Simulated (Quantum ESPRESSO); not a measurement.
Crystal: AlPt3.

```
CELL_PARAMETERS angstrom
3.88993 0.00000 0.00000
0.00000 3.88993 0.00000
0.00000 0.00000 3.88993
ATOMIC_POSITIONS crystal
Pt 0.50000 0.00000 0.50000
Pt 0.50000 0.50000 0.00000
Pt 0.00000 0.50000 0.50000
Al 0.00000 0.00000 0.00000
```

The cell comes from a database or a generator and needn't be the stable form of this composition.

```yaml
Program: Quantum ESPRESSO 7.5
Task: phonons
Functional: WC
Potentials_or_basis: GBRV 1.5 PBE
Cutoff: 612 eV
Density_cutoff: 4898 eV
k_mesh: 4 × 4 × 4, shifted
Occupations: cold, width 0.136 eV
Spin: no spin polarisation
Mixing_beta: 0.5
Most_SCF_iterations: 120
SCF_threshold: 8e-10 Ry
```

At Γ the optical frequencies are 106 106 106 159 159 159 211 211 211 cm⁻¹, at a pressure of -1.4 GPa.

**Question.** How do the modes respond when the cell is scaled evenly, at fixed shape?

**Answer.** The highest mode has a Grüneisen parameter of 3.11 and moves by +2.7 cm⁻¹ per GPa. None of the listed modes softens on compression. The pressures give a bulk modulus of about 244 GPa.

Frequencies at 99 % and 101 % of the volume (pressures 1.1 and -3.8 GPa), ions relaxed:
```
mode  99 % (cm⁻¹)  101 % (cm⁻¹)  Grüneisen parameter
   4        109.6         103.4                 2.89
   5        109.6         103.4                 2.89
   6        109.6         103.4                 2.89
   7        164.7         152.9                 3.70
   8        164.7         152.9                 3.70
   9        164.7         152.9                 3.70
  10        217.4         204.3                 3.11
  11        217.4         204.3                 3.11
  12        217.4         204.3                 3.11
```

Modes are matched by their order; those that don't vary smoothly over the three volumes are left out.

Caveat: the k mesh is coarse (spacing up to 0.40 Å⁻¹), so the values aren't converged; the mesh is thin for the phonons of a metal; the potentials were made for another functional, which shifts forces and pressure.

Time and hardware: the WC phonon run behind this took 11 min of wall time on one thread of Arm Neoverse V1. The host was shared, so the time is rough.
